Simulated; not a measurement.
# SiS2 under changes of volume

One of the cells (22.339 Å³/atom); the others are scaled copies at fixed shape and fractional positions:

```
CELL_PARAMETERS angstrom
-2.77961 2.77961 4.33698
2.77961 -2.77961 4.33698
2.77961 2.77961 -4.33698
ATOMIC_POSITIONS crystal
S 0.65799 0.62500 0.53299
S 0.37500 0.90799 0.03299
S 0.87500 0.34201 0.96701
S 0.09201 0.12500 0.46701
Si 0.00000 0.00000 0.00000
Si 0.75000 0.25000 0.50000
```

The cell comes from a database or a generator and needn't be the stable form of this composition.

```yaml
Program: an electronic-structure code
Functional: PBE
Potentials_or_basis: built-in PAW
Cutoff: "420 eV (not typed: the program's choice for these potentials)"
k_mesh: 7 × 7 × 7
Occupations: fermi-dirac, width 0.05 eV
Spin: no spin polarisation
```

| volume (Å³/atom) | energy over the lowest point (meV/atom) | pressure (GPa) | gap on the mesh (eV) | largest force (eV/Å) |
| --- | --- | --- | --- | --- |
| 20.999 | 44.77 | 8.0 | 3.15 | 1.003 |
| 21.446 | 25.61 | 5.8 | 3.18 | 0.731 |
| 21.892 | 12.13 | 3.9 | 3.21 | 0.480 |
| 22.339 | 3.77 | 2.1 | 3.24 | 0.248 |
| 22.786 | 0.00 | 0.6 | 3.26 | 0.033 |
| 23.233 | ? | ? | ? | ? |
| 23.679 | 4.48 | -2.1 | 3.22 | 0.349 |

Task: What does the run at 23.233 Å³/atom give?

Result: Energy over the lowest point 0.38 meV/atom; pressure -0.8 GPa; gap on the mesh 3.27 eV; largest force 0.165 eV/Å.

Worked out: A Birch-Murnaghan fit of order 3 (a polynomial in V^(-2/3)) to the other rows has its minimum at 22.96 Å³/atom with B0 = V·E''(V) = 73 GPa and B' = 4.4 at fixed shape and positions, which overstates the stiffness. It gives 0.38 meV/atom at 23.233 Å³/atom, against the run's 0.38, and -dE/dV = -0.8 GPa, against -0.8. A parabola through the other rows of the gap, of slope -0.533 eV per unit of ln V there, gives 3.24 eV, against the run's 3.27.

Energies are extrapolated to zero smearing.

Caveats: odd divisions of the mesh miss points on the zone boundary, where band edges often lie, so the gap on the mesh can be too wide; forces of over 1 eV/Å show positions far from the minimum, so gaps and moduli don't describe the material at rest (some runs).

A mesh can miss the band edges.

Cost: 7 timed runs behind this (PBE single point; inputs of 6 atoms) needed 5.1 to 7.5 s of wall time each (median 5.6 s), on 2 threads of Arm Neoverse V1. Launch command: `dft run input.yaml --threads 2 --pin off --max-ram 5120MiB --backend cpu --events-out ev --progress --plain --runs-dir out`. The hosts were shared, so the times are rough. The program was a development build.
